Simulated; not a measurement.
Does Al2BN3 in Cm form from AlN and BN?

Plane-wave DFT with scalar-relativistic PAW potentials, cutoff 420 eV, Γ-centred meshes chosen by cell and gap, Gaussian smearing with energies taken to zero width. Every cell was relaxed (cell and atoms) in a run of its own, within the symmetry of its start. Functional: PBEsol.

The ternary relaxed to Cm, 12 atoms in the computed cell, a = 10.767 Å, b = 2.939 Å, c = 6.999 Å, β = 105.2°; sites (symmetry × multiplicity) Al m × 2 + m × 2 + m × 2 + m × 2, B m × 2 + m × 2, N m × 2 + m × 2 + m × 2 + m × 2 + m × 2 + m × 2.

Total energies hold large constants for each element; a whole number of eV per atom of each element is taken off below, which cancels in a balanced reaction.

```tsv
compound	lowest structure computed	structures tried	V (Å³/atom)	gap on mesh (eV)	E (eV per formula unit, common shift removed)
Al2BN3	Cm	1	8.91	4.21	-7.0510
AlN	P6_3mc	3	10.46	4.09	-2.9583
BN	F-43m	6	5.86	4.30	-2.8366
```

Balance the reaction and work out its energy at 0 K.

The balance is 2 AlN + BN → Al2BN3. ΔE = 1.702 eV per formula unit, 284 meV/atom, and the volume changes by -0.2 %. This form of the ternary lies above these binaries, so at 0 K it is at best metastable, by at least this much, an amount that few known phases reach. Against the elements it is bound by 1.14 eV/atom, 4 times the size of this reaction energy: the binaries together are bound more strongly still, and stability is decided by the small difference. A lower form of a binary that wasn't tried would raise the value, and a lower form of the ternary would lower it.

Cost: 6 timed runs behind this took 0.42 to 23 s of wall time each (median 4.8 s), on 1 to 8 threads of various Arm Neoverse and Intel Xeon processors (where recorded). Launch command of the longest: `dft run input.yaml --threads 2 --pin off --max-ram 5120MiB --backend cpu --events-out ev --progress --plain --runs-dir out`. Some hosts were shared, so the times are rough. The program was a development build.
